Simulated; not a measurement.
**How the gradients follow the element M in Cs3ZnH5 and its analogues**

All values are calculated (DFT, PBE, plane waves and PAW, scalar-relativistic, 420 eV cutoff), not measured. The cells come from the Materials Project (computed, not necessarily observed phases), with the atoms as given. Spin–orbit coupling is left out, which moves gradients at and beside heavy atoms (Cs) by some per cent and at some sites by far more. All compounds take space group I4/mcm with the same Wyckoff sites and nearly the same cell shape, and differ in the element M (H, Cl, Br). Sites are named by their Wyckoff letter. V_zz in 10²¹ V/m².

```json
{"M": "H", "compound": "Cs3ZnH5", "source": "MP", "cell edges (Å)": "8.248, 12.213", "first shell of Cs on h": "8 H at 3.03–3.23 Å", "Cs on h: V_zz (η)": "-4.84 (0.28)", "M on c: V_zz (η)": "<0.005 (–)", "M on l: V_zz (η)": "0.70 (0.01)"}
{"M": "Cl", "compound": "Cs3ZnCl5", "source": "MP", "cell edges (Å)": "9.263, 14.504", "first shell of Cs on h": "8 Cl at 3.45–3.63 Å", "Cs on h: V_zz (η)": "?", "M on c: V_zz (η)": "?", "M on l: V_zz (η)": "?"}
{"M": "Br", "compound": "Cs3ZnBr5", "source": "MP", "cell edges (Å)": "9.699, 15.202", "first shell of Cs on h": "8 Br at 3.60–3.78 Å", "Cs on h: V_zz (η)": "-5.44 (0.03)", "M on c: V_zz (η)": "0.66 (0.00)", "M on l: V_zz (η)": "23.0 (0.03)"}
```

Problem. Estimate the values withheld for Cs3ZnCl5.

Solution. Cs on h: -6.03 (0.04); Cl on c: 0.37 (0.00); Cl on l: 10.78 (0.04).

Timing: 3 timed runs behind this (inputs of 18 atoms) needed 59 to 99 s of wall time each, on one thread of AMD EPYC 7R43 (Zen 3) or Arm Neoverse V1 (where recorded). Launch command of the longest: `dft run input.yaml --threads 1 --pin off --max-ram 2560MiB --backend cpu --events-out ev --progress --plain --runs-dir out`. Some hosts were shared, so the times are rough. The program was a development build.
